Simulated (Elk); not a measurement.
Where the states of NdSiRu lie

```
CELL_PARAMETERS angstrom
4.19700 0.00000 0.00000
0.00000 4.19700 0.00000
0.00000 0.00000 6.80700
ATOMIC_POSITIONS crystal
Nd 0.50000 0.00000 0.67900
Nd 0.00000 0.50000 0.32100
Si 0.50000 0.00000 0.17500
Si 0.00000 0.50000 0.82500
Ru 0.00000 0.00000 0.00000
Ru 0.50000 0.50000 0.00000
```

Conventional cell: a = 4.197 Å, b = 4.197 Å, c = 6.807 Å, α = 90.00°, β = 90.00°, γ = 90.00°. Nd (atom 1) is surrounded by 4 Ru at 3.03 Å and 6 Si at 3.13 to 3.43 Å. Si (atom 3) has 4 Ru at 2.41 Å as nearest neighbours. Ru (atom 5) is surrounded by 4 Si at 2.41 Å.

The cell comes from COD entry 1536462, which wasn't checked; take it as a given geometry.

Where the f shell is localised, expect the real compound to differ from this run without U.

Runs of this kind can end on a higher state of the open shell or of the magnetic order, so this needn't be the ground state of the method.

Spin–orbit coupling is left out, though it moves levels of the heavy atoms by tenths of an eV or more.

Computed with DFT, PBE, all-electron APW+lo, Dirac cores, scalar-relativistic bands (Elk 11.2.3 with local patches).

Numerical set-up: a Γ-centred 7×7×4 k mesh, Fermi–Dirac smearing of 0.0272 eV, R·Kmax = 7.5 on the mean sphere radius, lmax = 10, spin-polarised from start moments Nd1 up, Nd2 up, ending with a cell moment of 7.37 μB; Elk's stock basis has no local orbital for empty d or f shells, so empty levels can lie too high; no run of a second program bears this one out, and levels, gaps and moments can depend on Elk's basis and start.

Question: Which of the resolved shells contributes most within 0.3 eV of the Fermi level?

Answer: Nd f, with 64 % of all states there; Ru d follows with 8 %.

Question: Where is the centre of the filled Nd f states between -15 eV and the top of the filled states?

Answer: -0.48 eV from the Fermi level.

Question: Tabulate the density of states.

Answer: States per eV and cell, averaged over 0.6 eV, from -9.6 to 6.4 eV, with energies (bin centres) from the Fermi level; empty bins are left out. The partial columns, the largest 3 alone, are parts inside the muffin-tin spheres by angular momentum, or the part between the spheres (interstitial), summed over atoms of an element and both spins.
| E (eV) | spin-up | spin-down | Nd f | interstitial | Ru d |
| --- | --- | --- | --- | --- | --- |
| -9.4 | 0.14 | 0.09 | 0.00 | 0.13 | 0.00 |
| -8.8 | 0.51 | 0.48 | 0.00 | 0.52 | 0.03 |
| -8.2 | 1.72 | 1.67 | 0.00 | 1.65 | 0.31 |
| -7.6 | 1.09 | 1.22 | 0.00 | 1.10 | 0.26 |
| -5.3 | 0.25 | 0.16 | 0.00 | 0.19 | 0.11 |
| -4.8 | 1.63 | 1.34 | 0.01 | 1.45 | 0.87 |
| -4.2 | 2.28 | 2.21 | 0.02 | 2.12 | 1.50 |
| -3.6 | 3.20 | 3.05 | 0.04 | 2.60 | 2.57 |
| -3.0 | 3.02 | 3.06 | 0.05 | 2.45 | 2.60 |
| -2.4 | 2.54 | 2.62 | 0.07 | 2.06 | 2.28 |
| -1.9 | 2.68 | 2.56 | 0.12 | 1.67 | 2.92 |
| -1.3 | 4.00 | 3.45 | 0.41 | 2.41 | 3.74 |
| -0.7 | 5.84 | 1.96 | 3.47 | 1.91 | 1.67 |
| -0.1 | 10.15 | 1.46 | 8.10 | 1.92 | 0.84 |
| 0.5 | 10.14 | 1.76 | 7.99 | 2.22 | 0.77 |
| 1.0 | 4.77 | 2.33 | 3.02 | 2.05 | 1.03 |
| 1.6 | 1.99 | 6.18 | 3.66 | 1.88 | 1.68 |
| 2.2 | 2.12 | 10.98 | 9.06 | 1.84 | 1.23 |
| 2.8 | 1.08 | 10.06 | 8.48 | 1.33 | 0.53 |
| 3.3 | 1.85 | 2.44 | 1.21 | 1.39 | 0.44 |
| 3.9 | 2.69 | 1.67 | 0.23 | 1.85 | 0.40 |
| 4.5 | 2.30 | 2.60 | 0.22 | 2.02 | 0.40 |
| 5.1 | 2.05 | 2.45 | 0.14 | 1.85 | 0.42 |
| 5.7 | 2.09 | 2.46 | 0.15 | 1.82 | 0.51 |
| 6.2 | 2.21 | 2.08 | 0.11 | 1.69 | 0.46 |

Run time: the Elk run behind this (6 atoms in its input) took 25 min on 2 threads (processor not recorded). Launch command: `OMP_NUM_THREADS=2 elk`.
